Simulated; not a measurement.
The cell is Cs2NaYF6 (started from an entry of an open crystallographic database); cell and atoms were relaxed with r2SCAN. It is cubic, Fm-3m (No. 225); conventional cell a = 9.027 Å, 18.39 Å³ an atom. Cs has 12 F at 3.19 Å; Na has 6 F at 2.34 Å; Y has 6 F at 2.18 Å; F has 1 Y at 2.18 Å and 1 Na at 2.34 Å and 4 Cs at 3.19 Å.

```
CELL_PARAMETERS angstrom
0.00000 4.51338 4.51338
4.51338 0.00000 4.51338
4.51338 4.51338 0.00000
ATOMIC_POSITIONS crystal
Cs 0.25000 0.25000 0.25000
Cs 0.75000 0.75000 0.75000
Na 0.50000 0.50000 0.50000
Y 0.00000 0.00000 0.00000
F 0.75891 0.24109 0.24109
F 0.24109 0.75891 0.24109
F 0.24109 0.75891 0.75891
F 0.75891 0.24109 0.75891
F 0.24109 0.24109 0.75891
F 0.75891 0.75891 0.24109
```

3 runs of a plane-wave code on this cell differ in the functional (and in the settings that go with it). Levels are in eV from each run's valence top; v1 is the last filled band, c1 the first empty one.

Run A, mean stress +0.7 GPa (compression positive):
```tsv
point	v2	v1	c1	c2
Γ	0.00	0.00	10.06	11.17
X	-0.13	-0.01	11.54	11.56
U	-0.17	-0.01	11.49	11.53
```

Run B, mean stress +0.8 GPa (compression positive):
```tsv
point	v2	v1	c1	c2
Γ	0.00	0.00	9.30	10.40
X	-0.14	-0.01	10.75	10.77
U	-0.16	-0.01	10.70	10.74
```

Run C, mean stress 0.0 GPa (compression positive):
```tsv
point	v2	v1	c1	c2
Γ	0.00	0.00	8.09	9.01
X	-0.17	-0.01	9.21	9.23
U	-0.17	-0.03	9.18	9.21
```

Question: Match the runs to r2SCAN, HSE06, PBE0.

Answer: A is PBE0, B is HSE06, C is r2SCAN. In order of the gap: r2SCAN 8.09, HSE06 9.30, PBE0 10.06 eV. The stress vanishes for r2SCAN, which relaxed the cell.

Spin-unpolarised throughout; all numbers are computed.

The runs are scalar-relativistic, without spin-orbit coupling.

The stress of a hybrid is loosely converged in these runs.

The meshes of the hybrids are coarse, so their gaps aren't converged to the digits shown.

Wall time of the runs with 10 atoms in the input: PBE band structure, 7.1 s on 2 threads; r2SCAN single point, 8.1 s on 2 threads; PBE relaxation, 15 s on 2 threads; r2SCAN relaxation, 16 s on 2 threads; PBE0 single point, 51 s on one NVIDIA H100 GPU, with 2 threads; HSE06 single point, 70 s on one NVIDIA H100 GPU, with 2 threads. They ran on 2 threads of AMD EPYC 7R13 (Zen 3), plus one NVIDIA H100 GPU for 2 of the runs. Each time covers all that its run computed. The hosts were shared, so the times are rough. The program was a development build.
